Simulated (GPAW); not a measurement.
# HgSe (F-43m) in GPAW: a series of runs, part 3 of 3

GPAW 26.7.0. The steps go on from the part before.

**5. RPA correlation energy, PBE**

File run.py:

```python
import numpy as np
import spglib
from ase import Atoms
from ase.io import read
from ase.units import Bohr, Ha
from gpaw import GPAW, PW
from gpaw.hybrids.energy import non_self_consistent_energy
from gpaw.xc.fxc import FXCCorrelation

atoms = read('HgSe.cif')
cell, positions, numbers = spglib.find_primitive(
    (atoms.cell[:], atoms.get_scaled_positions(), atoms.numbers), symprec=1e-4)
atoms = Atoms(numbers, cell=cell, scaled_positions=positions, pbc=True)

for x in [1.0]:
    ecuts = np.array([96.0, 120.0, 150])
    a = atoms.copy()
    a.set_cell(atoms.cell * x**(1 / 3), scale_atoms=True)
    calc = GPAW(mode=PW(450),
                xc='PBE',
                kpts={'size': (3, 3, 3), 'gamma': True},
                occupations={'name': 'fermi-dirac', 'width': 0.05},
                nbands=18,
                convergence={'density': 1e-06},
                maxiter=100,
                txt=f'gs-{x:.2f}.txt')
    a.calc = calc
    dft = a.get_potential_energy(force_consistent=True)
    calc.write(f'gs-{x:.2f}.gpw')
    exx = non_self_consistent_energy(calc, 'EXX').sum()
    calc.diagonalize_full_hamiltonian(nbands=int(a.get_volume() / Bohr**3 * (ecuts[-1] / Ha)**1.5 * 2**0.5 / 3 / np.pi**2) + 30)
    calc.write(f'full-{x:.2f}.gpw', mode='all')
    ec = FXCCorrelation(f'full-{x:.2f}.gpw', xc='rALDA', tag=f'{x:.2f}', nlambda=8, avg_scheme='wavevector',
                        ecut=ecuts, nfrequencies=8, skip_gamma=True, frequency_scale=2.5, txt=f'rpa-{x:.2f}.txt').calculate()
    slope, ec_inf = np.polyfit(ecuts**-1.5, ec, 1)
    print(f'V = {a.get_volume():.4f} A^3: DFT {dft:.5f}, EXX {exx:.5f}, correlation', *ec.round(5), f'extrapolated {ec_inf:.5f}, total {exx + ec_inf:.5f} eV', flush=True)
```

File HgSe.cif:

```cif
data_HgSe
_cell_length_a 6.07800000
_cell_length_b 6.07800000
_cell_length_c 6.07800000
_cell_angle_alpha 90.00000000
_cell_angle_beta 90.00000000
_cell_angle_gamma 90.00000000
_space_group_name_H-M_alt 'F-43m'
_space_group_name_Hall 'F -4 2 3'
_space_group_IT_number 216
loop_
_space_group_symop_operation_xyz
'x,y,z'
'y,-x,-z'
'-x,-y,z'
'-y,x,-z'
'x,-y,-z'
'y,x,z'
'-x,y,-z'
'-y,-x,z'
'z,x,y'
'-z,y,-x'
'z,-x,-y'
'-z,-y,x'
'-z,x,-y'
'z,y,x'
'-z,-x,y'
'z,-y,-x'
'y,z,x'
'-x,-z,y'
'-y,z,-x'
'x,-z,-y'
'-y,-z,x'
'x,z,y'
'y,-z,-x'
'-x,z,-y'
'x,y+1/2,z+1/2'
'y,-x+1/2,-z+1/2'
'-x,-y+1/2,z+1/2'
'-y,x+1/2,-z+1/2'
'x,-y+1/2,-z+1/2'
'y,x+1/2,z+1/2'
'-x,y+1/2,-z+1/2'
'-y,-x+1/2,z+1/2'
'z,x+1/2,y+1/2'
'-z,y+1/2,-x+1/2'
'z,-x+1/2,-y+1/2'
'-z,-y+1/2,x+1/2'
'-z,x+1/2,-y+1/2'
'z,y+1/2,x+1/2'
'-z,-x+1/2,y+1/2'
'z,-y+1/2,-x+1/2'
'y,z+1/2,x+1/2'
'-x,-z+1/2,y+1/2'
'-y,z+1/2,-x+1/2'
'x,-z+1/2,-y+1/2'
'-y,-z+1/2,x+1/2'
'x,z+1/2,y+1/2'
'y,-z+1/2,-x+1/2'
'-x,z+1/2,-y+1/2'
'x+1/2,y,z+1/2'
'y+1/2,-x,-z+1/2'
'-x+1/2,-y,z+1/2'
'-y+1/2,x,-z+1/2'
'x+1/2,-y,-z+1/2'
'y+1/2,x,z+1/2'
'-x+1/2,y,-z+1/2'
'-y+1/2,-x,z+1/2'
'z+1/2,x,y+1/2'
'-z+1/2,y,-x+1/2'
'z+1/2,-x,-y+1/2'
'-z+1/2,-y,x+1/2'
'-z+1/2,x,-y+1/2'
'z+1/2,y,x+1/2'
'-z+1/2,-x,y+1/2'
'z+1/2,-y,-x+1/2'
'y+1/2,z,x+1/2'
'-x+1/2,-z,y+1/2'
'-y+1/2,z,-x+1/2'
'x+1/2,-z,-y+1/2'
'-y+1/2,-z,x+1/2'
'x+1/2,z,y+1/2'
'y+1/2,-z,-x+1/2'
'-x+1/2,z,-y+1/2'
'x+1/2,y+1/2,z'
'y+1/2,-x+1/2,-z'
'-x+1/2,-y+1/2,z'
'-y+1/2,x+1/2,-z'
'x+1/2,-y+1/2,-z'
'y+1/2,x+1/2,z'
'-x+1/2,y+1/2,-z'
'-y+1/2,-x+1/2,z'
'z+1/2,x+1/2,y'
'-z+1/2,y+1/2,-x'
'z+1/2,-x+1/2,-y'
'-z+1/2,-y+1/2,x'
'-z+1/2,x+1/2,-y'
'z+1/2,y+1/2,x'
'-z+1/2,-x+1/2,y'
'z+1/2,-y+1/2,-x'
'y+1/2,z+1/2,x'
'-x+1/2,-z+1/2,y'
'-y+1/2,z+1/2,-x'
'x+1/2,-z+1/2,-y'
'-y+1/2,-z+1/2,x'
'x+1/2,z+1/2,y'
'y+1/2,-z+1/2,-x'
'-x+1/2,z+1/2,-y'
loop_
_atom_site_label
_atom_site_type_symbol
_atom_site_symmetry_multiplicity
_atom_site_Wyckoff_symbol
_atom_site_fract_x
_atom_site_fract_y
_atom_site_fract_z
_atom_site_occupancy
Hg1 Hg 4 a 0.0000000000 0.0000000000 0.0000000000 1
Se1 Se 4 c 0.2500000000 0.2500000000 0.2500000000 1
```

Potentials or basis: GPAW PAW data sets (gpaw-data 1.2.1), pw.

Run with:

```sh
> OMP_NUM_THREADS=1 python run.py
```

Standard output:

```text
Using integrator: PointIntegrator
FrequencyDescriptor(from 0.000+0.001j to 0.000+800.000j eV, 8 points)
Nonperiodic BCs:  [False False False]
Using integrator: PointIntegrator
FrequencyDescriptor(from 0.000+0.001j to 0.000+800.000j eV, 8 points)
Nonperiodic BCs:  [False False False]
Integrating chi0 body.

Symmetries of q_c:
    Direct symmetries (Uq -> q): 2
    Indirect symmetries (TUq -> q): 2
In total 4 allowed symmetries.

  ( 1  0  0)  ( 0  1  0)  (-1  0  1)  ( 0 -1  1)
  ( 0  1  0)  ( 1  0  0)  ( 0 -1  1)  (-1  0  1)
  ( 0  0  1)  ( 0  0  1)  ( 0  0  1)  ( 0  0  1)

12 groups of equivalent kpoints. 55.55555555555556% reduction.

Integral kind: hermitian response function
Integrating chi0 body.

Symmetries of q_c:
    Direct symmetries (Uq -> q): 2
    Indirect symmetries (TUq -> q): 2
In total 4 allowed symmetries.

  ( 1  0  0)  ( 0  1  0)  (-1  0  1)  ( 0 -1  1)
  ( 0  1  0)  ( 1  0  0)  ( 0 -1  1)  (-1  0  1)
  ( 0  0  1)  ( 0  0  1)  ( 0  0  1)  ( 0  0  1)

12 groups of equivalent kpoints. 55.55555555555556% reduction.

Integral kind: hermitian response function
Integrating chi0 body.

Symmetries of q_c:
    Direct symmetries (Uq -> q): 2
    Indirect symmetries (TUq -> q): 2
In total 4 allowed symmetries.

  ( 1  0  0)  ( 0  1  0)  (-1  0  1)  ( 0 -1  1)
  ( 0  1  0)  ( 1  0  0)  ( 0 -1  1)  (-1  0  1)
  ( 0  0  1)  ( 0  0  1)  ( 0  0  1)  ( 0  0  1)

12 groups of equivalent kpoints. 55.55555555555556% reduction.

Integral kind: hermitian response function
Integrating chi0 body.

Symmetries of q_c:
    Direct symmetries (Uq -> q): 4
    Indirect symmetries (TUq -> q): 4
In total 8 allowed symmetries.

  ( 1  0  0)  ( 1  0 -1)  ( 0  1  0)  ( 0  1 -1)  ( 0  1 -1)  ( 0  1  0)
  ( 0  1  0)  ( 0  1 -1)  ( 1  0  0)  ( 1  0 -1)  ( 0  1  0)  ( 0  1 -1)
  ( 0  0  1)  ( 0  0 -1)  ( 0  0  1)  ( 0  0 -1)  (-1  1  0)  (-1  1  0)

  ( 1  0 -1)  ( 1  0  0)
  ( 1  0  0)  ( 1  0 -1)
  ( 1 -1  0)  ( 1 -1  0)

9 groups of equivalent kpoints. 66.66666666666667% reduction.

Integral kind: hermitian response function
Integrating chi0 body.

Symmetries of q_c:
    Direct symmetries (Uq -> q): 4
    Indirect symmetries (TUq -> q): 4
In total 8 allowed symmetries.

  ( 1  0  0)  ( 1  0 -1)  ( 0  1  0)  ( 0  1 -1)  ( 0  1 -1)  ( 0  1  0)
  ( 0  1  0)  ( 0  1 -1)  ( 1  0  0)  ( 1  0 -1)  ( 0  1  0)  ( 0  1 -1)
  ( 0  0  1)  ( 0  0 -1)  ( 0  0  1)  ( 0  0 -1)  (-1  1  0)  (-1  1  0)

  ( 1  0 -1)  ( 1  0  0)
  ( 1  0  0)  ( 1  0 -1)
  ( 1 -1  0)  ( 1 -1  0)

9 groups of equivalent kpoints. 66.66666666666667% reduction.

Integral kind: hermitian response function
Integrating chi0 body.

Symmetries of q_c:
    Direct symmetries (Uq -> q): 4
    Indirect symmetries (TUq -> q): 4
In total 8 allowed symmetries.

  ( 1  0  0)  ( 1  0 -1)  ( 0  1  0)  ( 0  1 -1)  ( 0  1 -1)  ( 0  1  0)
  ( 0  1  0)  ( 0  1 -1)  ( 1  0  0)  ( 1  0 -1)  ( 0  1  0)  ( 0  1 -1)
  ( 0  0  1)  ( 0  0 -1)  ( 0  0  1)  ( 0  0 -1)  (-1  1  0)  (-1  1  0)

  ( 1  0 -1)  ( 1  0  0)
  ( 1  0  0)  ( 1  0 -1)
  ( 1 -1  0)  ( 1 -1  0)

9 groups of equivalent kpoints. 66.66666666666667% reduction.

Integral kind: hermitian response function
Integrating chi0 body.

Symmetries of q_c:
    Direct symmetries (Uq -> q): 6
    Indirect symmetries (TUq -> q): 0
In total 6 allowed symmetries.

  ( 1  0  0)  ( 1  0  0)  ( 0  1  0)  ( 0  1  0)  ( 0  0  1)  ( 0  0  1)
  ( 0  1  0)  ( 0  0  1)  ( 1  0  0)  ( 0  0  1)  ( 1  0  0)  ( 0  1  0)
  ( 0  0  1)  ( 0  1  0)  ( 0  0  1)  ( 1  0  0)  ( 0  1  0)  ( 1  0  0)

10 groups of equivalent kpoints. 62.96296296296296% reduction.

Integral kind: hermitian response function
Integrating chi0 body.

Symmetries of q_c:
    Direct symmetries (Uq -> q): 6
    Indirect symmetries (TUq -> q): 0
In total 6 allowed symmetries.

  ( 1  0  0)  ( 1  0  0)  ( 0  1  0)  ( 0  1  0)  ( 0  0  1)  ( 0  0  1)
  ( 0  1  0)  ( 0  0  1)  ( 1  0  0)  ( 0  0  1)  ( 1  0  0)  ( 0  1  0)
  ( 0  0  1)  ( 0  1  0)  ( 0  0  1)  ( 1  0  0)  ( 0  1  0)  ( 1  0  0)

10 groups of equivalent kpoints. 62.96296296296296% reduction.

Integral kind: hermitian response function
Integrating chi0 body.

Symmetries of q_c:
    Direct symmetries (Uq -> q): 6
    Indirect symmetries (TUq -> q): 0
In total 6 allowed symmetries.

  ( 1  0  0)  ( 1  0  0)  ( 0  1  0)  ( 0  1  0)  ( 0  0  1)  ( 0  0  1)
  ( 0  1  0)  ( 0  0  1)  ( 1  0  0)  ( 0  0  1)  ( 1  0  0)  ( 0  1  0)
  ( 0  0  1)  ( 0  1  0)  ( 0  0  1)  ( 1  0  0)  ( 0  1  0)  ( 1  0  0)

10 groups of equivalent kpoints. 62.96296296296296% reduction.

Integral kind: hermitian response function
```

Run time: 6.9 min. Hardware: 1 thread of Arm Neoverse V1, shared host; peak memory 1.4 GiB.

Results:

```yaml
Free_energy: -4.5560 eV
Band_gap_on_the_k_mesh_mean-field_level: none (metal or under the smearing width)
```

Caveat: the k mesh is coarse (spacing up to 0.60 Å⁻¹), so the values aren't converged; the response cutoff is short for absolute correlation energies; RPA of a metal hangs on this mesh.

**6. RPA correlation energy, PBE**

Changes to run.py since step 5:

```diff
@@ -7,3 +7,3 @@
 from gpaw.hybrids.energy import non_self_consistent_energy
-from gpaw.xc.fxc import FXCCorrelation
+from gpaw.xc.rpa import RPACorrelation
 
@@ -24,3 +24,3 @@
                 convergence={'density': 1e-06},
-                maxiter=100,
+                maxiter=60,
                 txt=f'gs-{x:.2f}.txt')
@@ -32,4 +32,3 @@
     calc.write(f'full-{x:.2f}.gpw', mode='all')
-    ec = FXCCorrelation(f'full-{x:.2f}.gpw', xc='rALDA', tag=f'{x:.2f}', nlambda=8, avg_scheme='wavevector',
-                        ecut=ecuts, nfrequencies=8, skip_gamma=True, frequency_scale=2.5, txt=f'rpa-{x:.2f}.txt').calculate()
+    ec = RPACorrelation(f'full-{x:.2f}.gpw', ecut=ecuts, nfrequencies=8, skip_gamma=True, frequency_scale=2.5, txt=f'rpa-{x:.2f}.txt').calculate()
     slope, ec_inf = np.polyfit(ecuts**-1.5, ec, 1)
```

HgSe.cif is that of step 5.

Potentials or basis: GPAW PAW data sets (gpaw-data 1.2.1), pw.

Run with:

```sh
> OMP_NUM_THREADS=1 python run.py
```

Standard output:

```text
Using integrator: PointIntegrator
FrequencyDescriptor(from 0.000+0.001j to 0.000+800.000j eV, 8 points)
Nonperiodic BCs:  [False False False]
Using integrator: PointIntegrator
FrequencyDescriptor(from 0.000+0.001j to 0.000+800.000j eV, 8 points)
Nonperiodic BCs:  [False False False]
Integrating chi0 body.

Symmetries of q_c:
    Direct symmetries (Uq -> q): 2
    Indirect symmetries (TUq -> q): 2
In total 4 allowed symmetries.

  ( 1  0  0)  ( 0  1  0)  (-1  0  1)  ( 0 -1  1)
  ( 0  1  0)  ( 1  0  0)  ( 0 -1  1)  (-1  0  1)
  ( 0  0  1)  ( 0  0  1)  ( 0  0  1)  ( 0  0  1)

12 groups of equivalent kpoints. 55.55555555555556% reduction.

Integral kind: hermitian response function
Integrating chi0 body.

Symmetries of q_c:
    Direct symmetries (Uq -> q): 2
    Indirect symmetries (TUq -> q): 2
In total 4 allowed symmetries.

  ( 1  0  0)  ( 0  1  0)  (-1  0  1)  ( 0 -1  1)
  ( 0  1  0)  ( 1  0  0)  ( 0 -1  1)  (-1  0  1)
  ( 0  0  1)  ( 0  0  1)  ( 0  0  1)  ( 0  0  1)

12 groups of equivalent kpoints. 55.55555555555556% reduction.

Integral kind: hermitian response function
Integrating chi0 body.

Symmetries of q_c:
    Direct symmetries (Uq -> q): 2
    Indirect symmetries (TUq -> q): 2
In total 4 allowed symmetries.

  ( 1  0  0)  ( 0  1  0)  (-1  0  1)  ( 0 -1  1)
  ( 0  1  0)  ( 1  0  0)  ( 0 -1  1)  (-1  0  1)
  ( 0  0  1)  ( 0  0  1)  ( 0  0  1)  ( 0  0  1)

12 groups of equivalent kpoints. 55.55555555555556% reduction.

Integral kind: hermitian response function
Integrating chi0 body.

Symmetries of q_c:
    Direct symmetries (Uq -> q): 4
    Indirect symmetries (TUq -> q): 4
In total 8 allowed symmetries.

  ( 1  0  0)  ( 1  0 -1)  ( 0  1  0)  ( 0  1 -1)  ( 0  1 -1)  ( 0  1  0)
  ( 0  1  0)  ( 0  1 -1)  ( 1  0  0)  ( 1  0 -1)  ( 0  1  0)  ( 0  1 -1)
  ( 0  0  1)  ( 0  0 -1)  ( 0  0  1)  ( 0  0 -1)  (-1  1  0)  (-1  1  0)

  ( 1  0 -1)  ( 1  0  0)
  ( 1  0  0)  ( 1  0 -1)
  ( 1 -1  0)  ( 1 -1  0)

9 groups of equivalent kpoints. 66.66666666666667% reduction.

Integral kind: hermitian response function
Integrating chi0 body.

Symmetries of q_c:
    Direct symmetries (Uq -> q): 4
    Indirect symmetries (TUq -> q): 4
In total 8 allowed symmetries.

  ( 1  0  0)  ( 1  0 -1)  ( 0  1  0)  ( 0  1 -1)  ( 0  1 -1)  ( 0  1  0)
  ( 0  1  0)  ( 0  1 -1)  ( 1  0  0)  ( 1  0 -1)  ( 0  1  0)  ( 0  1 -1)
  ( 0  0  1)  ( 0  0 -1)  ( 0  0  1)  ( 0  0 -1)  (-1  1  0)  (-1  1  0)

  ( 1  0 -1)  ( 1  0  0)
  ( 1  0  0)  ( 1  0 -1)
  ( 1 -1  0)  ( 1 -1  0)

9 groups of equivalent kpoints. 66.66666666666667% reduction.

Integral kind: hermitian response function
Integrating chi0 body.

Symmetries of q_c:
    Direct symmetries (Uq -> q): 4
    Indirect symmetries (TUq -> q): 4
In total 8 allowed symmetries.

  ( 1  0  0)  ( 1  0 -1)  ( 0  1  0)  ( 0  1 -1)  ( 0  1 -1)  ( 0  1  0)
  ( 0  1  0)  ( 0  1 -1)  ( 1  0  0)  ( 1  0 -1)  ( 0  1  0)  ( 0  1 -1)
  ( 0  0  1)  ( 0  0 -1)  ( 0  0  1)  ( 0  0 -1)  (-1  1  0)  (-1  1  0)

  ( 1  0 -1)  ( 1  0  0)
  ( 1  0  0)  ( 1  0 -1)
  ( 1 -1  0)  ( 1 -1  0)

9 groups of equivalent kpoints. 66.66666666666667% reduction.

Integral kind: hermitian response function
Integrating chi0 body.

Symmetries of q_c:
    Direct symmetries (Uq -> q): 6
    Indirect symmetries (TUq -> q): 0
In total 6 allowed symmetries.

  ( 1  0  0)  ( 1  0  0)  ( 0  1  0)  ( 0  1  0)  ( 0  0  1)  ( 0  0  1)
  ( 0  1  0)  ( 0  0  1)  ( 1  0  0)  ( 0  0  1)  ( 1  0  0)  ( 0  1  0)
  ( 0  0  1)  ( 0  1  0)  ( 0  0  1)  ( 1  0  0)  ( 0  1  0)  ( 1  0  0)

10 groups of equivalent kpoints. 62.96296296296296% reduction.

Integral kind: hermitian response function
Integrating chi0 body.

Symmetries of q_c:
    Direct symmetries (Uq -> q): 6
    Indirect symmetries (TUq -> q): 0
In total 6 allowed symmetries.

  ( 1  0  0)  ( 1  0  0)  ( 0  1  0)  ( 0  1  0)  ( 0  0  1)  ( 0  0  1)
  ( 0  1  0)  ( 0  0  1)  ( 1  0  0)  ( 0  0  1)  ( 1  0  0)  ( 0  1  0)
  ( 0  0  1)  ( 0  1  0)  ( 0  0  1)  ( 1  0  0)  ( 0  1  0)  ( 1  0  0)

10 groups of equivalent kpoints. 62.96296296296296% reduction.

Integral kind: hermitian response function
Integrating chi0 body.

Symmetries of q_c:
    Direct symmetries (Uq -> q): 6
    Indirect symmetries (TUq -> q): 0
In total 6 allowed symmetries.

  ( 1  0  0)  ( 1  0  0)  ( 0  1  0)  ( 0  1  0)  ( 0  0  1)  ( 0  0  1)
  ( 0  1  0)  ( 0  0  1)  ( 1  0  0)  ( 0  0  1)  ( 1  0  0)  ( 0  1  0)
  ( 0  0  1)  ( 0  1  0)  ( 0  0  1)  ( 1  0  0)  ( 0  1  0)  ( 1  0  0)

10 groups of equivalent kpoints. 62.96296296296296% reduction.

Integral kind: hermitian response function
```

Run time: 62 s. Hardware: 1 thread of Arm Neoverse V1, shared host; peak memory 0.33 GiB.

What came out:

```
Free energy                              : -4.5560 eV
Band gap on the k mesh, mean-field level : none (metal or under the smearing width)
```

Caveat: the k mesh is coarse (spacing up to 0.60 Å⁻¹), so the values aren't converged; the response cutoff is short for absolute correlation energies; RPA of a metal hangs on this mesh. Spin-orbit coupling is left out, which matters for the levels of Hg.
